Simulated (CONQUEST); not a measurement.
# Si (Fd-3m) in CONQUEST: notebook

One crystal, Si, is run at these levels: PBE; tasks: single point.

Program: CONQUEST 1.3. These are calculated values, not measurements. Logs are shortened: lines on timing, memory, paths and dates and some standing lists are left out, and cuts for length are marked.

**1. The undisturbed crystal**

Symmetry: Fd-3m, No. 227, cubic system. The conventional cell has a = 5.444 Å, b = 5.444 Å, c = 5.444 Å, α = 90.00°, β = 90.00°, γ = 90.00°. Si (site symmetry -43m) is surrounded by 4 Si at 2.36 Å.

**2. Single point, PBE (atoms moved at random, drawn with an rms of 0.05 Å)**

Input file Conquest_input:

```
IO.Title Si
IO.Coordinates coords.dat
IO.FractionalAtomicCoords T
IO.Iprint 2
IO.Iprint_init 1
General.NumberOfSpecies 1
General.PseudopotentialType hamann
AtomMove.TypeOfRun static
AtomMove.FullStress T
Grid.GridCutoff 150
DM.SolutionMethod diagon
Diag.MPMesh T
Diag.GammaCentred T
Diag.MPMeshX 7
Diag.MPMeshY 7
Diag.MPMeshZ 5
Diag.kT 0.00183747
minE.SCTolerance 1e-6
SC.MaxIters 100
IO.AtomChargeOutput T
%block ChemicalSpeciesLabel
1 28.090 Si
%endblock
```

Input file coords.dat:

```
    7.2740828284     0.0000000000     0.0000000000
    0.0000000000     7.2740828284     0.0000000000
    0.0000000000     0.0000000000    10.2871065889
4
  0.0025050000   0.0099740000   0.4993330000 1 T T T
  0.5025050000   0.5099740000   0.9993330000 1 T T T
  0.4917545000   0.9959815000   0.7478915000 1 T T T
  0.9917545000   0.4959815000   0.2478915000 1 T T T
```

Potentials or basis: PseudoDojo NC PBE, DZP, grid cutoff 150 Ha.

Command:

```console
> Conquest
```

The program printed:

```text
Simulation cell dimensions:     7.2741 a0 x     7.2741 a0 x    10.2871 a0

      Atomic coordinates (a0)
         Atom         X         Y         Z  Species
            1    0.0182    0.0726    5.1367        1
            2    3.6553    3.7096   10.2802        1
            3    3.5771    7.2449    7.6936        1
            4    7.2141    3.6078    2.5501        1

         Monkhorst-Pack mesh:   7 x   7 x   5 gamma-centred
        This calculation includes non-local pseudopotentials,
         with a maximum core radius of      7.12043063

    Job title: Si
    Job to be run: static calculation

    Ground state search:
      Support functions represented with PAO basis
      1:1 PAO to SF mapping
      Non-spin-polarised electrons
      Solving for the K matrix using diagonalisation
      Using Fermi-Dirac smearing

    Integration grid size:     48 x   48 x   60

    Integration grid spacing:  0.152 a0 x 0.152 a0 x 0.171 a0

    Number of species:  1
    --------------------------------------------------------
    |   #  mass (au)  Charge (e)  SF Rad (a0)  NSF  Label  |
    --------------------------------------------------------
    |   1     28.090       4.000        7.372   13  Si     |
    --------------------------------------------------------
          SCF tolerance:                 0.00000100
          SCF iterations:               100

    The functional used will be GGA PBE96

           radial cut-off to be used is taken to be max PAO cut-off radius for this species:    7.120431

           greatest ang. mom. for making density from PAOs:  2
    Minimum blocs/proc is     2160. Maximum blocs/proc is     2160
    set_atom_dens: In set_atomic_density, electrons :      16.000000000000
 matrix_size & matrix_size_padH =           52          52

    Screened ion int: energy:     -10.919604562773 Ha

    new_SC_potl: Starting.  Tolerance:  0.10000E-05

    PulayMixSC: Starting Pulay mixing, A_up =  0.500 A_dn =  0.500
    PulayMixSC: Spin non-polarised calculation.
          Harris-Foulkes Energy            :       -16.913637927871406 Ha
          GroundState Energy (E-(1/2)TS)   :       -16.913641165193464 Ha
          Free Energy (E-TS)               :       -16.913644402515526 Ha
          DFT Total Energy                 :       -16.903354008728911 Ha
          Total number of electrons        :        16.000000000000238
    PulayMixSC: Pulay iteration     1 residual:              0.59451E-02
          Harris-Foulkes Energy            :       -16.906597519205839 Ha
          GroundState Energy (E-(1/2)TS)   :       -16.906606997395450 Ha
          Free Energy (E-TS)               :       -16.906616475585057 Ha
          DFT Total Energy                 :       -16.905128252575004 Ha
          Total number of electrons        :        16.000025040753624
    PulayMixSC: Pulay iteration     2 residual:              0.26722E-02
          Harris-Foulkes Energy            :       -16.905402811807981 Ha
          GroundState Energy (E-(1/2)TS)   :       -16.905418279687215 Ha
          Free Energy (E-TS)               :       -16.905433747566445 Ha
          DFT Total Energy                 :       -16.905378916255572 Ha
          Total number of electrons        :        16.000047641081398
    PulayMixSC: Pulay iteration     3 residual:              0.21734E-03
          Harris-Foulkes Energy            :       -16.905385097635495 Ha
          GroundState Energy (E-(1/2)TS)   :       -16.905399754526208 Ha
          Free Energy (E-TS)               :       -16.905414411416920 Ha
          DFT Total Energy                 :       -16.905385063924573 Ha
          Total number of electrons        :        16.000048636309483
    PulayMixSC: Pulay iteration     4 residual:              0.74334E-05
          Harris-Foulkes Energy            :       -16.905385444882210 Ha
          GroundState Energy (E-(1/2)TS)   :       -16.905400076458871 Ha
          Free Energy (E-TS)               :       -16.905414708035533 Ha
          DFT Total Energy                 :       -16.905385440856115 Ha
          Total number of electrons        :        16.000048138685180
    PulayMixSC: Pulay iteration     5 residual:              0.18911E-05
          Harris-Foulkes Energy            :       -16.905385324416340 Ha
          GroundState Energy (E-(1/2)TS)   :       -16.905399964003720 Ha
          Free Energy (E-TS)               :       -16.905414603591101 Ha
          DFT Total Energy                 :       -16.905385324367444 Ha
          Total number of electrons        :        16.000048973616941
    PulayMixSC: Pulay iteration     6 residual:              0.26907E-06
    PulayMixSC: Reached SCF tolerance of  0.26907E-06 after      6 iterations
      | Number of electrons      =        16.000049
      |* band energy as 2Tr[K.H] =        -6.023804641371989 Ha
      |  screened ion-ion energy =       -10.919604562773298 Ha
      |  Ha correction           =        -0.239548528461731 Ha
      |  XC correction           =         0.277570981194315 Ha
      | GS Energy as E-(1/2)TS   =       -16.905399964003720 Ha
      | Free Energy as E-TS      =       -16.905414603591101 Ha
      |* Harris-Foulkes energy   =       -16.905385324416340 Ha
      |* DFT total energy        =       -16.905385324367444 Ha
      |  estimated accuracy      =        -0.000000000048896 Ha

    force: Forces on atoms (Ha/a0)
    force:  Atom   X              Y              Z
    force:     1  -0.0108035752  -0.0135476403  -0.0016170406
    force:     2  -0.0108035752  -0.0135476403  -0.0016170406
    force:     3   0.0108398146   0.0135101903   0.0015883818
    force:     4   0.0108398146   0.0135101903   0.0015883818

    force: Maximum force :        0.01354764(Ha/a0) on atom         1 in y direction
    force: Force Residual:        0.01739857 Ha/a0
    force: Total stress:         -2.56217198     0.14737266    -1.61555739 GPa
                             0.14737266    -2.04767806     2.04487588
                            -1.61555739     2.04487588    -2.33267417
    force: Average pressure:      2.31417474 GPa

    force: Finished force
    get_E_and_F: Change in energy during last step of electronic optimisation:  0.12047E-06

    BIBLIOGRAPHY: Please consider citing the following references in the conquest.bib file

    CONQUEST:         Bowler2002pt, Miyazaki2004, Nakata2020
    Basis:            Bowler2019
    DM:               Bowler:2006xr
    Pseudopotentials: Hamann2013, Bowler2019
    XC functional:    Perdew1996
```

Run time: 43 s. Hardware: 1 thread of AMD EPYC 7B13 (Zen 3), shared host; peak memory 0.83 GiB.

Results:

* Free energy: -460.0198 eV
* Pressure: 2.3 GPa
* Largest force: 0.895 eV/Å
* Band gap on the k mesh: 0.15 eV

Forces in eV/Å, atoms in the order of the input:
```
Si  -0.556 -0.697 -0.083
Si  -0.556 -0.697 -0.083
Si   0.557  0.695  0.082
Si   0.557  0.695  0.082
```

Caveat: the box holds several primitive cells, so bands are folded and the points are those of the box's own zone; an odd mesh through Γ misses points on the zone boundary, where band edges often lie; the basis of atomic orbitals isn't converged, which shifts pressures, moduli and gaps.

**3. Single point, PBE (atoms moved at random, drawn with an rms of 0.05 Å)**

Conquest_input, as its differences from that of step 2:

```diff
@@ -9,3 +9,3 @@
 AtomMove.FullStress T
-Grid.GridCutoff 150
+Grid.GridCutoff 200
 DM.SolutionMethod diagon
```

coords.dat is that of step 2.

Potentials or basis: PseudoDojo NC PBE, DZP, grid cutoff 200 Ha.

Command:

```console
> Conquest
```

Wall time 46 s (1 thread of AMD EPYC 7B13 (Zen 3), shared host); peak memory 0.94 GiB.

The run converged. Its results:

- Free energy: -460.0198 eV
- Pressure: 2.3 GPa
- Largest force: 0.895 eV/Å
- Band gap on the k mesh: 0.15 eV

Forces in eV/Å, atoms in the order of the input:
```
Si  -0.557 -0.696 -0.083
Si  -0.557 -0.696 -0.083
Si   0.557  0.695  0.083
Si   0.557  0.695  0.083
```

Caveat: an odd mesh through Γ misses points on the zone boundary, where band edges often lie; the basis of atomic orbitals isn't converged, which shifts pressures, moduli and gaps.

**4. Single point, PBE (atoms moved at random, drawn with an rms of 0.05 Å)**

Conquest_input, as its differences from that of step 3:

```diff
@@ -9,3 +9,3 @@
 AtomMove.FullStress T
-Grid.GridCutoff 200
+Grid.GridCutoff 300
 DM.SolutionMethod diagon
```

coords.dat is that of step 3.

Potentials or basis: PseudoDojo NC PBE, DZP, grid cutoff 300 Ha.

Command:

```console
> Conquest
```

It took 80 s on 1 thread of AMD EPYC 7B13 (Zen 3), shared host; peak memory 1.9 GiB.

The run converged. Its results:

- Free energy: -460.0198 eV
- Pressure: 2.3 GPa
- Largest force: 0.896 eV/Å
- Band gap on the k mesh: 0.15 eV

Forces in eV/Å, atoms in the order of the input:
```
Si  -0.557 -0.697 -0.082
Si  -0.557 -0.697 -0.082
Si   0.558  0.696  0.083
Si   0.558  0.696  0.083
```

Caveat: an odd mesh through Γ misses points on the zone boundary, where band edges often lie; the basis of atomic orbitals isn't converged, which shifts pressures, moduli and gaps.

**5. Single point, PBE (atoms moved at random, drawn with an rms of 0.05 Å)**

Conquest_input, as its differences from that of step 4:

```diff
@@ -9,3 +9,3 @@
 AtomMove.FullStress T
-Grid.GridCutoff 300
+Grid.GridCutoff 120
 DM.SolutionMethod diagon
@@ -18,2 +18,5 @@
 minE.SCTolerance 1e-6
+Basis.MultisiteSF T
+Multisite.LFD T
+Multisite.Smear T
 SC.MaxIters 100
@@ -23 +26,6 @@
 %endblock
+%block Si
+Atom.NumberOfSupports 4
+Atom.MultisiteRange 3
+Atom.LFDRange 3
+%endblock
```

coords.dat is that of step 4.

Potentials or basis: PseudoDojo NC PBE, DZP, multi-site functions of range 3 bohr, grid cutoff 120 Ha.

Command:

```console
> Conquest
```

Run time: 20 s. Hardware: 1 thread of Intel Xeon Platinum 8488C (Sapphire Rapids), shared host; peak memory 0.52 GiB.

The run converged. Its results:

* Free energy: -449.3652 eV
* Pressure: 6.1 GPa
* Largest force: 1.445 eV/Å
* Band gap on the k mesh: 2.53 eV

Forces on the atoms (eV/Å):
```
Si  -0.895 -1.119 -0.136
Si  -0.895 -1.119 -0.136
Si   0.898  1.124  0.134
Si   0.898  1.124  0.134
```

Caveat: multi-site functions contract the basis, which raises the energy a little and makes forces and stress less exact; an odd mesh through Γ misses points on the zone boundary, where band edges often lie; the basis of atomic orbitals isn't converged, which shifts pressures, moduli and gaps.

**6. Single point, PBE (atoms moved at random, drawn with an rms of 0.05 Å)**

Conquest_input, as its differences from that of step 5:

```diff
@@ -28,4 +28,4 @@
 Atom.NumberOfSupports 4
-Atom.MultisiteRange 3
-Atom.LFDRange 3
+Atom.MultisiteRange 5
+Atom.LFDRange 5
 %endblock
```

coords.dat is that of step 5.

Potentials or basis: PseudoDojo NC PBE, DZP, multi-site functions of range 5 bohr, grid cutoff 120 Ha.

Command:

```console
> Conquest
```

Wall time 22 s (1 thread of Intel Xeon Platinum 8488C (Sapphire Rapids), shared host); peak memory 0.53 GiB.

The run converged. Its results:

* Free energy: -458.3731 eV
* Pressure: 1.1 GPa
* Largest force: 0.960 eV/Å
* Band gap on the k mesh: 1.07 eV

Forces in eV/Å, atoms in the order of the input:
```
Si  -0.596 -0.744 -0.088
Si  -0.596 -0.744 -0.088
Si   0.597  0.746  0.090
Si   0.597  0.746  0.090
```

Caveat: multi-site functions contract the basis, which raises the energy a little and makes forces and stress less exact; an odd mesh through Γ misses points on the zone boundary, where band edges often lie; the basis of atomic orbitals isn't converged, which shifts pressures, moduli and gaps.

**7. For comparison**

An earlier run on the cell as given: functional PBE; potentials or basis PseudoDojo NC PBE, DZP, grid cutoff 120 Ha; k mesh 7 × 7 × 5; occupations fermi-dirac, width 0.05 eV; no spin polarisation.

* Pressure: 2.1 GPa
* Band gap on the k mesh: 0.54 eV

**8. Summary**

| potentials or basis | cell | gap on the mesh (eV) | pressure (GPa) | largest force (eV/Å) |
| --- | --- | --- | --- | --- |
| PseudoDojo NC PBE, DZP, grid cutoff 150 Ha | atoms moved at random, drawn with an rms of 0.05 Å | 0.15 | 2.3 | 0.89 |
| PseudoDojo NC PBE, DZP, grid cutoff 200 Ha | atoms moved at random, drawn with an rms of 0.05 Å | 0.15 | 2.3 | 0.90 |
| PseudoDojo NC PBE, DZP, grid cutoff 300 Ha | atoms moved at random, drawn with an rms of 0.05 Å | 0.15 | 2.3 | 0.90 |
| PseudoDojo NC PBE, DZP, multi-site functions of range 3 bohr, grid cutoff 120 Ha | atoms moved at random, drawn with an rms of 0.05 Å | 2.53 | 6.1 | 1.44 |
| PseudoDojo NC PBE, DZP, multi-site functions of range 5 bohr, grid cutoff 120 Ha | atoms moved at random, drawn with an rms of 0.05 Å | 1.07 | 1.1 | 0.96 |
| PseudoDojo NC PBE, DZP, grid cutoff 120 Ha | as given | 0.54 | 2.1 | - |

Alike in all rows: task single point; level PBE; no spin polarisation; k mesh 7 × 7 × 5; smearing fermi-dirac 0.05 eV.

Caveats: an odd mesh through Γ misses points on the zone boundary, where band edges often lie; the basis of atomic orbitals isn't converged, which shifts pressures, moduli and gaps; the box holds several primitive cells, so bands are folded and the points are those of the box's own zone (some runs); multi-site functions contract the basis, which raises the energy a little and makes forces and stress less exact (some runs); the run breaks the cell's symmetry a little (some runs).

Absolute energies hang on the potentials; compare differences alone.
